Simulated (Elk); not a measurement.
The cell is COD entry 9008676, as deposited and not checked against the literature; nothing was relaxed. It is an old determination, and later ones may differ.

A run on MnSe: DFT, PBE, all-electron APW+lo, Dirac cores, scalar-relativistic bands (Elk 11.2.3 with local patches). The input:

```
tasks
  0
  110
  115
  15

xctype
  20

rgkmax
  8.0

gmaxvr
  16.0

lmaxapw
  10

lmaxo
  7

lmaxi
  3

nrmtscf
  2.0

nempty
  8

epspot
  1e-06

epsengy
  1e-05

maxscl
  60

hmaxvr
  6.0

lradstp
  4

swidth
  0.002

mixtype
  0

beta0
  0.8

reducebf
  0.5

spinpol
  .true.

tforce
  .true.

sppath
  './'

avec
  0.00000000000 5.14761396348 5.14761396348
  5.14761396348 0.00000000000 5.14761396348
  5.14761396348 5.14761396348 0.00000000000

atoms
  2
  'Mn.in'
  1
  0.000000000000 0.000000000000 0.000000000000   0.000 0.000 -0.500
  'Se.in'
  1
  0.500000000000 0.500000000000 0.500000000000   0.000 0.000 0.000

ngridk
  9 9 9
```

Sphere radii set in the species files: Se 2.37, Mn 2.37 bohr.

Total energy and RMS change of the potential by loop (first and last loops):

```
loop        E (Ha)  RMS ΔV (Ha)
   1  -3596.172181            –
   2  -3584.707041     6.74e-01
   3  -3632.065951     1.98e+00
   4  -3529.081767     4.52e+00
   5  -3555.169002     3.07e+00
  53  -3340.787515     9.79e+00
  54  -3644.721351     4.71e+00
  55  -3625.858710     5.45e+00
  56  -3594.472450     9.65e+00
  57  -3615.263660     2.68e+00
  58  -3721.641183     6.00e+00
  59  -3523.896658     8.34e+00
  60  -3340.787752            –
```

Messages:

```
Warning(linengy): could not find 3 linearisation energies in s.c. loop 4
Warning(linengy): could not find 2 linearisation energies in s.c. loop 5
[...]
Warning(linengy): could not find 3 linearisation energies in s.c. loop 1
Warning(rhonorm): total charge density incorrect for s.c. loop 1
 Calculated :    155.1449221
 Required   :    59.00000000
```

Q: Did this run give a result to trust?

A: No. The loop stopped after 60 iterations without meeting its targets: with linear mixing, beta0 = 0.8 the potential runs away or oscillates, and any warnings on linearisation energies follow from that.

The Elk run behind this (2 atoms in its input) lasted 3.4 min of wall time on one thread (processor not recorded).
